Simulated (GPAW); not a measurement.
# CdTe (F-43m) in GPAW: further runs

The runs below take CdTe through gruneisen, equation of state, with WC, PBE, revPBE.

Program: GPAW 26.7.0. These are calculated values, not measurements. Logs are shortened: lines on timing, memory, paths and dates and some standing lists are left out, and cuts for length are marked. The log counts tension as positive stress, the text compression.

**The experiment to reproduce.**

A printed reference work, data compilation reports, for a bulk crystal of CdTe at 0 K: band gap 1.607 eV.

The runs below are set against these values where they give the same quantity.

### 1 The crystal as given

It takes space group F-43m (No. 216, cubic). Conventional cell: a = 6.410 Å, b = 6.410 Å, c = 6.410 Å, α = 90.00°, β = 90.00°, γ = 90.00°. Te (site symmetry -43m) is surrounded by 4 Cd at 2.78 Å. Cd (site symmetry -43m) has 4 Te at 2.78 Å as nearest neighbours.

### 2 Gruneisen, WC

File run.py:

```python
import json
import numpy as np
from ase import Atoms
from ase.constraints import FixSymmetry
from ase.filters import FrechetCellFilter
from ase.io import write
from ase.optimize import BFGS
from ase.spacegroup import crystal
from phonopy import Phonopy
from phonopy.structure.atoms import PhonopyAtoms
from gpaw import GPAW, PW, setup_paths

setup_paths.insert(0, '.')

# Te 4c
# Cd 4a
atoms = crystal(['Te', 'Cd'],
                basis=[[0.25, 0.25, 0.25],
                       [0.0, 0.0, 0.0]],
                spacegroup=216, setting=1,  # F-43m
                cellpar=[6.41, 6.41, 6.41, 90.0, 90.0, 90.0],
                primitive_cell=True)

calc = GPAW(mode=PW(600),
            xc='WC',
            kpts={'size': (5, 5, 5), 'gamma': True},
            occupations={'name': 'fermi-dirac', 'width': 0.05},
            nbands=18,
            convergence={'density': 1e-06, 'eigenstates': 1e-09},
            maxiter=150,
            txt='gpaw.txt')
atoms.calc = calc
atoms.set_constraint(FixSymmetry(atoms))
BFGS(FrechetCellFilter(atoms), trajectory='relax.traj', logfile='-').run(fmax=0.005, steps=40)
atoms.set_constraint()
energy = atoms.get_potential_energy()
forces = atoms.get_forces()
stress = atoms.get_stress()
calc.write('gs.gpw')
write('result.traj', atoms)
print('Cell:', atoms.cell.cellpar().round(4))
print(atoms.get_scaled_positions().round(5))

def force_constants(scale):
    unit = PhonopyAtoms(symbols=atoms.get_chemical_symbols(), cell=atoms.cell[:] * scale**(1 / 3),
                        scaled_positions=atoms.get_scaled_positions())
    ph = Phonopy(unit, supercell_matrix=np.diag([2, 2, 2]), primitive_matrix=np.eye(3), symprec=1e-4)
    ph.generate_displacements(distance=0.03)
    forces = []
    for i, sc in enumerate(ph.supercells_with_displacements):
        a = Atoms(sc.symbols, cell=sc.cell, scaled_positions=sc.scaled_positions, pbc=True)
        c = GPAW(mode=PW(510),
                 xc='WC',
                 kpts={'size': (3, 3, 3), 'gamma': True},
                 occupations={'name': 'fermi-dirac', 'width': 0.05},
                 nbands=101,
                 convergence={'density': 1e-06, 'eigenstates': 1e-09},
                 maxiter=150,
                 txt=f'disp-{scale:.3f}-{i:02d}.txt')
        a.calc = c
        f = a.get_forces()
        forces.append(f - f.mean(axis=0))
        print(f'displacement {i}: drift', f.mean(axis=0).round(5), flush=True)
    ph.forces = forces
    ph.produce_force_constants()
    ph.symmetrize_force_constants()
    return ph

qpoints = [[0.0, 0.0, 0.0], [0.0, 0.0, 0.5], [0.0, 0.5, 0.0], [0.0, 0.5, 0.5], [0.5, 0.0, 0.0], [0.5, 0.0, 0.5], [0.5, 0.5, 0.0], [0.5, 0.5, 0.5]]
results = {}
for scale in [0.99, 1.0, 1.01]:
    ph = force_constants(scale)
    ph.run_qpoints(qpoints)
    nu = ph.qpoints.frequencies * 33.35641  # THz to cm^-1
    results[f'{scale:.3f}'] = nu.tolist()
    for qp, f in zip(qpoints, nu):
        print(scale, np.round(qp, 4), f.round(2))

lo, mid, hi = (np.array(results[x]) for x in ('0.990', '1.000', '1.010'))
gamma = np.where(abs(mid) > 5, -(hi - lo) / (np.log(1.01 / 0.99) * np.where(abs(mid) > 5, mid, 1)), 0)
results['gamma'] = gamma.tolist()
print('Mode Grueneisen parameters:')
print(gamma.round(3))
json.dump(results, open('phonons.json', 'w'))
```

Potentials or basis: PAW data sets generated in the run's folder for this functional, pw.

The run is started by

```console
$ gpaw-setup -f WC Cd Te
$ OMP_NUM_THREADS=1 python run.py
```

gpaw.txt:

```text
__  _  _
 | _ |_)|_||  |
 |__||  | ||/\| - 26.7.0

Input parameters:
  mode=PW(ecut=600.0),
  convergence={'density': 1e-06, 'eigenstates': 1e-09},
  kpts=MonkhorstPack(size=(5, 5, 5), gamma=True),
  maxiter=150,
  nbands=18,
  occupations=Occupations(name='fermi-dirac', width=0.05),
  xc=XC(name='WC')

Diagonalizing LCAO Hamiltonian
Converting LCAO to pw mode

            Te

       Cd

Atoms  # Å, Bohr magnetons
|   | symbol |        x |        y |        z |    initial magnetic moments |
|---|--------|----------|----------|----------|-----------------------------|
| 0 |     Te | 1.602500 | 1.602500 | 1.602500 | ( 0.0000,  0.0000,  0.0000) |
| 1 |     Cd | 0.000000 | 0.000000 | 0.000000 | ( 0.0000,  0.0000,  0.0000) |

Unit cell  # Å
| periodic |        x |        y |        z |  lengths |    angles |
|----------|----------|----------|----------|----------|-----------|
|      yes | 0.000000 | 3.205000 | 3.205000 | 4.532554 | 60.000000 |
|      yes | 3.205000 | 0.000000 | 3.205000 | 4.532554 | 60.000000 |
|      yes | 3.205000 | 3.205000 | 0.000000 | 4.532554 | 60.000000 |

Number of symmetries: 24
Symmetry operations  # r_c * U_cc + t_c -> r_c
|    | kind |            matrix            |
|----|------|------------------------------|
|  0 |  E   |  1, 0, 0,  0, 1, 0,  0, 0, 1 |
|  1 |  σ   |  1, 0, 0,  0, 0, 1,  0, 1, 0 |
|  2 |  σ   |  1, 0,-1,  0, 1,-1,  0, 0,-1 |
|  3 |  C3  |  1, 0,-1,  0, 0,-1,  0, 1,-1 |
|  4 |  C3  |  1,-1, 0,  0,-1, 1,  0,-1, 0 |
|  5 |  σ   |  1,-1, 0,  0,-1, 0,  0,-1, 1 |
|  6 |  σ   |  0, 1, 0,  1, 0, 0,  0, 0, 1 |
|  7 |  C3  |  0, 1, 0,  0, 0, 1,  1, 0, 0 |
|  8 |  C2  |  0, 1,-1,  1, 0,-1,  0, 0,-1 |
|  9 |  S4  |  0, 1,-1,  0, 0,-1,  1, 0,-1 |
| 10 |  C3  |  0, 0, 1,  1, 0, 0,  0, 1, 0 |
| 11 |  σ   |  0, 0, 1,  0, 1, 0,  1, 0, 0 |
| 12 |  S4  |  0, 0,-1,  1, 0,-1,  0, 1,-1 |
| 13 |  C3  |  0, 0,-1,  0, 1,-1,  1, 0,-1 |
[... 140 lines left out ...]
SCF iterations
|iter     | |      energy | eigst |  dens |
|---------|-|-------------|-------|-------|
|iter:   1| |   -5.866302 | -0.36 |       |
|iter:   2| |   -5.821878 | -2.38 | -1.28 |
|iter:   3| |   -5.647499 | -1.75 | -1.32 |
|iter:   4| |   -5.644214 | -3.41 | -1.79 |
|iter:   5| |   -5.643439c| -3.82 | -2.26 |
|iter:   6| |   -5.643450c| -5.50 | -3.01 |
|iter:   7| |   -5.643452c| -6.83 | -3.60 |
|iter:   8| |   -5.643452c| -7.94 | -4.44 |
|iter:   9| |   -5.643452c| -9.23c| -5.21 |
|iter:  10| |   -5.643452c| -9.51c| -5.92 |
|iter:  11| |   -5.643452c| -9.98c| -6.37c|

Converged in 11 steps
Energy contributions relative to reference atoms: (reference = -336923.224001)

Energy contributions:
  Kinetic:          18.771562
  Coulomb:         -17.112496
  Zero:              0.240526
  External:          0.000000
  Xc:               -7.543036
  Entropy:          -0.000016
  Spinorbit:         0.000000
  ----------------------------
  Free energy:      -5.643461
  Extrapolated:     -5.643452
[... 31 lines left out ...]
Stress tensor  # eV/Ang^3
|         x |         y |         z |
|-----------|-----------|-----------|
| -0.008530 | -0.000000 |  0.000000 |
| -0.000000 | -0.008530 | -0.000000 |
|  0.000000 | -0.000000 | -0.008530 |

Forces  # eV/Ang
|        x |        y |        z |
|----------|----------|----------|
|  0.00000 | -0.00000 | -0.00000 |  # Te   0
| -0.00000 |  0.00000 |  0.00000 |  # Cd   1

Interpolating wave functions to new cell

            Te

       Cd

Atoms  # Å, Bohr magnetons
|   | symbol |         x |         y |         z |    initial magnetic moments |
|---|--------|-----------|-----------|-----------|-----------------------------|
| 0 |     Te |  1.605718 |  1.605718 |  1.605718 | ( 0.0000,  0.0000,  0.0000) |
| 1 |     Cd | -0.000000 | -0.000000 | -0.000000 | ( 0.0000,  0.0000,  0.0000) |

Unit cell  # Å
| periodic |         x |        y |        z |  lengths |    angles |
|----------|-----------|----------|----------|----------|-----------|
|      yes | -0.000000 | 3.211435 | 3.211435 | 4.541655 | 60.000000 |
|      yes |  3.211435 | 0.000000 | 3.211435 | 4.541655 | 60.000000 |
|      yes |  3.211435 | 3.211435 | 0.000000 | 4.541655 | 60.000000 |

Number of symmetries: 24
Symmetry operations  # r_c * U_cc + t_c -> r_c
|    | kind |            matrix            |
|----|------|------------------------------|
|  0 |  E   |  1, 0, 0,  0, 1, 0,  0, 0, 1 |
|  1 |  σ   |  1, 0, 0,  0, 0, 1,  0, 1, 0 |
|  2 |  σ   |  1, 0,-1,  0, 1,-1,  0, 0,-1 |
|  3 |  C3  |  1, 0,-1,  0, 0,-1,  0, 1,-1 |
|  4 |  C3  |  1,-1, 0,  0,-1, 1,  0,-1, 0 |
|  5 |  σ   |  1,-1, 0,  0,-1, 0,  0,-1, 1 |
|  6 |  σ   |  0, 1, 0,  1, 0, 0,  0, 0, 1 |
|  7 |  C3  |  0, 1, 0,  0, 0, 1,  1, 0, 0 |
|  8 |  C2  |  0, 1,-1,  1, 0,-1,  0, 0,-1 |
|  9 |  S4  |  0, 1,-1,  0, 0,-1,  1, 0,-1 |
| 10 |  C3  |  0, 0, 1,  1, 0, 0,  0, 1, 0 |
| 11 |  σ   |  0, 0, 1,  0, 1, 0,  1, 0, 0 |
| 12 |  S4  |  0, 0,-1,  1, 0,-1,  0, 1,-1 |
| 13 |  C3  |  0, 0,-1,  0, 1,-1,  1, 0,-1 |
[... 140 lines left out ...]
SCF iterations
|iter     | |      energy | eigst |  dens |
|---------|-|-------------|-------|-------|
|iter:   1| |   -5.649113 | -2.59 |       |
|iter:   2| |   -5.648652 | -5.00 | -2.29 |
|iter:   3| |   -5.646570c| -4.02 | -2.33 |
|iter:   4| |   -5.646519c| -5.24 | -3.06 |
|iter:   5| |   -5.646518c| -5.83 | -3.41 |
|iter:   6| |   -5.646518c| -7.32 | -4.17 |
|iter:   7| |   -5.646518c| -8.77 | -4.79 |
|iter:   8| |   -5.646518c| -9.55c| -5.19 |
|iter:   9| |   -5.646518c|-10.20c| -6.18c|

Converged in 9 steps
Energy contributions relative to reference atoms: (reference = -336923.224001)

Energy contributions:
  Kinetic:          18.281900
  Coulomb:         -16.712316
  Zero:              0.240853
  External:          0.000000
  Xc:               -7.456945
  Entropy:          -0.000019
  Spinorbit:         0.000000
  ----------------------------
  Free energy:      -5.646527
  Extrapolated:     -5.646518
[... 50 lines left out ...]
Atoms  # Å, Bohr magnetons
|   | symbol |         x |         y |         z |    initial magnetic moments |
|---|--------|-----------|-----------|-----------|-----------------------------|
| 0 |     Te |  1.618179 |  1.618179 |  1.618179 | ( 0.0000,  0.0000,  0.0000) |
| 1 |     Cd | -0.000000 | -0.000000 | -0.000000 | ( 0.0000,  0.0000,  0.0000) |

Unit cell  # Å
| periodic |        x |         y |         z |  lengths |    angles |
|----------|----------|-----------|-----------|----------|-----------|
|      yes | 0.000000 |  3.236358 |  3.236358 | 4.576902 | 60.000000 |
|      yes | 3.236358 | -0.000000 |  3.236358 | 4.576902 | 60.000000 |
|      yes | 3.236358 |  3.236358 | -0.000000 | 4.576902 | 60.000000 |

Number of symmetries: 24
Symmetry operations  # r_c * U_cc + t_c -> r_c
|    | kind |            matrix            |
|----|------|------------------------------|
|  0 |  E   |  1, 0, 0,  0, 1, 0,  0, 0, 1 |
|  1 |  σ   |  1, 0, 0,  0, 0, 1,  0, 1, 0 |
|  2 |  σ   |  1, 0,-1,  0, 1,-1,  0, 0,-1 |
|  3 |  C3  |  1, 0,-1,  0, 0,-1,  0, 1,-1 |
|  4 |  C3  |  1,-1, 0,  0,-1, 1,  0,-1, 0 |
|  5 |  σ   |  1,-1, 0,  0,-1, 0,  0,-1, 1 |
|  6 |  σ   |  0, 1, 0,  1, 0, 0,  0, 0, 1 |
|  7 |  C3  |  0, 1, 0,  0, 0, 1,  1, 0, 0 |
|  8 |  C2  |  0, 1,-1,  1, 0,-1,  0, 0,-1 |
|  9 |  S4  |  0, 1,-1,  0, 0,-1,  1, 0,-1 |
| 10 |  C3  |  0, 0, 1,  1, 0, 0,  0, 1, 0 |
| 11 |  σ   |  0, 0, 1,  0, 1, 0,  1, 0, 0 |
| 12 |  S4  |  0, 0,-1,  1, 0,-1,  0, 1,-1 |
| 13 |  C3  |  0, 0,-1,  0, 1,-1,  1, 0,-1 |
[... 140 lines left out ...]
SCF iterations
|iter     | |      energy | eigst |  dens |
|---------|-|-------------|-------|-------|
|iter:   1| |   -5.690250 | -1.43 |       |
|iter:   2| |   -5.683502 | -3.83 | -1.70 |
|iter:   3| |   -5.652705 | -2.85 | -1.74 |
|iter:   4| |   -5.651976 | -4.08 | -2.48 |
|iter:   5| |   -5.651951c| -4.67 | -2.83 |
|iter:   6| |   -5.651952c| -6.17 | -3.61 |
|iter:   7| |   -5.651952c| -7.55 | -4.20 |
|iter:   8| |   -5.651952c| -8.34 | -4.59 |
|iter:   9| |   -5.651952c| -9.32c| -5.57 |
|iter:  10| |   -5.651952c| -9.88c| -6.11c|

Converged in 10 steps
Energy contributions relative to reference atoms: (reference = -336923.224001)

Energy contributions:
  Kinetic:          16.471358
  Coulomb:         -15.232818
  Zero:              0.242031
  External:          0.000000
  Xc:               -7.132505
  Entropy:          -0.000034
  Spinorbit:         0.000000
  ----------------------------
  Free energy:      -5.651969
  Extrapolated:     -5.651952
[... 50 lines left out ...]
Atoms  # Å, Bohr magnetons
|   | symbol |         x |         y |         z |    initial magnetic moments |
|---|--------|-----------|-----------|-----------|-----------------------------|
| 0 |     Te |  1.618685 |  1.618685 |  1.618685 | ( 0.0000,  0.0000,  0.0000) |
| 1 |     Cd | -0.000000 | -0.000000 | -0.000000 | ( 0.0000,  0.0000,  0.0000) |

Unit cell  # Å
| periodic |        x |         y |         z |  lengths |    angles |
|----------|----------|-----------|-----------|----------|-----------|
|      yes | 0.000000 |  3.237370 |  3.237370 | 4.578332 | 60.000000 |
|      yes | 3.237370 | -0.000000 |  3.237370 | 4.578332 | 60.000000 |
|      yes | 3.237370 |  3.237370 | -0.000000 | 4.578332 | 60.000000 |

Number of symmetries: 24
Symmetry operations  # r_c * U_cc + t_c -> r_c
|    | kind |            matrix            |
|----|------|------------------------------|
|  0 |  E   |  1, 0, 0,  0, 1, 0,  0, 0, 1 |
|  1 |  σ   |  1, 0, 0,  0, 0, 1,  0, 1, 0 |
|  2 |  σ   |  1, 0,-1,  0, 1,-1,  0, 0,-1 |
|  3 |  C3  |  1, 0,-1,  0, 0,-1,  0, 1,-1 |
|  4 |  C3  |  1,-1, 0,  0,-1, 1,  0,-1, 0 |
|  5 |  σ   |  1,-1, 0,  0,-1, 0,  0,-1, 1 |
|  6 |  σ   |  0, 1, 0,  1, 0, 0,  0, 0, 1 |
|  7 |  C3  |  0, 1, 0,  0, 0, 1,  1, 0, 0 |
|  8 |  C2  |  0, 1,-1,  1, 0,-1,  0, 0,-1 |
|  9 |  S4  |  0, 1,-1,  0, 0,-1,  1, 0,-1 |
| 10 |  C3  |  0, 0, 1,  1, 0, 0,  0, 1, 0 |
| 11 |  σ   |  0, 0, 1,  0, 1, 0,  1, 0, 0 |
| 12 |  S4  |  0, 0,-1,  1, 0,-1,  0, 1,-1 |
| 13 |  C3  |  0, 0,-1,  0, 1,-1,  1, 0,-1 |
[... 140 lines left out ...]
SCF iterations
|iter     | |      energy | eigst |  dens |
|---------|-|-------------|-------|-------|
|iter:   1| |   -5.652034 | -4.00 |       |
|iter:   2| |   -5.652023 | -6.52 | -3.09 |
|iter:   3| |   -5.651972c| -5.62 | -3.13 |
|iter:   4| |   -5.651971c| -6.84 | -3.87 |
|iter:   5| |   -5.651971c| -7.43 | -4.21 |
|iter:   6| |   -5.651971c| -8.93 | -4.99 |
|iter:   7| |   -5.651971c| -9.64c| -5.58 |
|iter:   8| |   -5.651971c|-10.00c| -5.99 |
|iter:   9| |   -5.651971c|-10.58c| -7.02c|

Converged in 9 steps
Energy contributions relative to reference atoms: (reference = -336923.224001)

Energy contributions:
  Kinetic:          16.400601
  Coulomb:         -15.174992
  Zero:              0.242074
  External:          0.000000
  Xc:               -7.119637
  Entropy:          -0.000035
  Spinorbit:         0.000000
  ----------------------------
  Free energy:      -5.651988
  Extrapolated:     -5.651971
[... 38 lines left out ...]
Forces  # eV/Ang
|       x |        y |        z |
|---------|----------|----------|
| 0.00000 | -0.00000 | -0.00000 |  # Te   0
| 0.00000 |  0.00000 | -0.00000 |  # Cd   1

# Writing to gs.gpw (mode='')
```

Wall time 45 min (1 thread of Arm Neoverse V2, shared host); peak memory 1.3 GiB.

What came out:

| Quantity | Value |
| --- | --- |
| Free energy | -5.6520 eV |
| Relaxed volume | 33.93 Å³/atom |
| Relaxed cell | a = 4.578 Å, b = 4.578 Å, c = 4.578 Å, α = 60.00°, β = 60.00°, γ = 60.00° |
| Space group after relaxing (to 0.05 Å) | F-43m (No. 216) |
| Pressure after relaxing | 0.0 GPa |
| Band gap on the k mesh | 0.64 eV, direct |
| Highest phonon frequency, LO-TO splitting left out | 148 cm⁻¹ |

Final structure:
```
CELL_PARAMETERS angstrom
0.00000 3.23737 3.23737
3.23737 0.00000 3.23737
3.23737 3.23737 0.00000
ATOMIC_POSITIONS crystal
Te 0.25000 0.25000 0.25000
Cd 0.00000 0.00000 0.00000
```

Phonon frequencies in cm⁻¹ (negative: imaginary):
```tsv
q point	frequencies
(0.000, 0.000, 0.000)	0 0 0 142 142 142
(0.000, 0.000, 0.500)	28 28 107 144 145 145
(0.000, 0.500, 0.000)	28 28 107 144 145 145
(0.000, 0.500, 0.500)	34 34 128 129 148 148
(0.500, 0.000, 0.000)	28 28 107 144 145 145
(0.500, 0.000, 0.500)	34 34 128 129 148 148
(0.500, 0.500, 0.000)	34 34 128 129 148 148
(0.500, 0.500, 0.500)	28 28 107 144 145 145
```

Mode Grüneisen parameters of phonons at Γ, in order of frequency: 1.80, 1.80, 1.80

Caveat: the k mesh is coarse; the cutoff is short for stress and forces, so pressures can be off by a GPa or more; the density grid can change from cell to cell, which puts small steps into energies and stress; the LO-TO splitting is left out; spin-orbit coupling is left out, which moves the levels of the heavy elements.

### 3 Equation of state, PBE

File run.py:

```python
from ase import Atoms
from ase.eos import EquationOfState
from ase.io import Trajectory
from ase.units import GPa
from gpaw import GPAW

atoms = Atoms(['Te', 'Cd'],
              cell=[[0.0, 3.205, 3.205],
                    [3.205, 0.0, 3.205],
                    [3.205, 3.205, 0.0]],
              scaled_positions=[[0.75, 0.75, 0.75],
                                [0.0, 0.0, 0.0]],
              pbc=True)

traj = Trajectory('eos.traj', 'w')
volumes, energies = [], []
for x in [0.94, 0.96, 0.98, 1.0, 1.02, 1.04, 1.06]:
    a = atoms.copy()
    a.set_cell(atoms.cell * x**(1 / 3), scale_atoms=True)
    calc = GPAW(mode='lcao',
                h=0.18,
                basis='sz(dzp)',
                xc='PBE',
                kpts={'size': (6, 6, 6), 'gamma': True},
                occupations={'name': 'fermi-dirac', 'width': 0.05},
                convergence={'density': 1e-05, 'energy': 1e-05},
                maxiter=150,
                txt=f'eos-{x:.2f}.txt')
    a.calc = calc
    energies.append(a.get_potential_energy(force_consistent=True))
    volumes.append(a.get_volume())
    calc.write(f'eos-{x:.2f}.gpw')
    traj.write(a)
    print(f'{x:.2f} {volumes[-1]:10.4f} A^3 {energies[-1]:14.6f} eV', flush=True)

v0, e0, B = EquationOfState(volumes, energies, eos='birchmurnaghan').fit()
print(f'V0 = {v0:.4f} A^3, E0 = {e0:.6f} eV, B0 = {B / GPa:.2f} GPa')
```

Potentials or basis: GPAW PAW data sets (gpaw-data 1.2.1), lcao:sz(dzp).

The run is started by

```console
$ OMP_NUM_THREADS=1 python run.py
```

Run time: 2.7 min. Hardware: 1 thread of Intel Xeon at 2.50GHz (Skylake/Cascade Lake), shared host; peak memory 0.23 GiB.

These settings aren't checked as converged: the numbers below hold their error.

Results:

- Equilibrium volume: 36.89 Å³/atom (rough: see the caveat)
- Bulk modulus: 40 GPa (rough)

Caveat: the minimum lies near or beyond the end of the volumes run; the basis of atomic orbitals isn't converged, which shifts pressures, moduli and gaps.

### 4 Equation of state, revPBE

run.py: that of step 3 with these lines changed.

```diff
@@ -4,3 +4,3 @@
 from ase.units import GPa
-from gpaw import GPAW
+from gpaw import GPAW, PW
 
@@ -19,8 +19,7 @@
     a.set_cell(atoms.cell * x**(1 / 3), scale_atoms=True)
-    calc = GPAW(mode='lcao',
-                h=0.18,
-                basis='sz(dzp)',
-                xc='PBE',
+    calc = GPAW(mode=PW(600),
+                xc='revPBE',
                 kpts={'size': (6, 6, 6), 'gamma': True},
                 occupations={'name': 'fermi-dirac', 'width': 0.05},
+                nbands=18,
                 convergence={'density': 1e-05, 'energy': 1e-05},
@@ -31,5 +30,6 @@
     volumes.append(a.get_volume())
+    p = -a.get_stress()[:3].mean() / GPa
     calc.write(f'eos-{x:.2f}.gpw')
     traj.write(a)
-    print(f'{x:.2f} {volumes[-1]:10.4f} A^3 {energies[-1]:14.6f} eV', flush=True)
+    print(f'{x:.2f} {volumes[-1]:10.4f} A^3 {energies[-1]:14.6f} eV {p:9.3f} GPa', flush=True)
```

Potentials or basis: the program's PAW data sets (release 1.2.1) made for this functional, pw.

The run is started by

```console
$ OMP_NUM_THREADS=1 python run.py
```

Run time: 3.8 min. Hardware: 1 thread of Intel Xeon at 2.50GHz (Skylake/Cascade Lake), shared host; peak memory 0.26 GiB.

Results (log left out):

```yaml
Equilibrium_volume: "37.13 Å³/atom (rough: see the caveat)"
Bulk_modulus: 32 GPa (rough)
```

Energy against volume, from the lowest point:
```
volume (Å³/atom)  energy (meV/atom)
          30.947             130.76
          31.605              96.74
          32.263              68.31
          32.922              44.90
          33.580              26.00
          34.239              11.17
          34.897               0.00
```

Caveat: the minimum lies near or beyond the end of the volumes run. Spin-orbit coupling is left out, which matters for the levels of Te.

### 5 How close it comes

Step 2. A measured gap of CdTe is 1.607 eV (0 K; a printed reference work, data compilation); the calculated 0.64 eV misses it by -0.97 eV. Spin-orbit coupling on Cd, Te is left out. The value is that of WC, without temperature or zero-point motion. Semilocal functionals fall short of measured gaps as a rule.
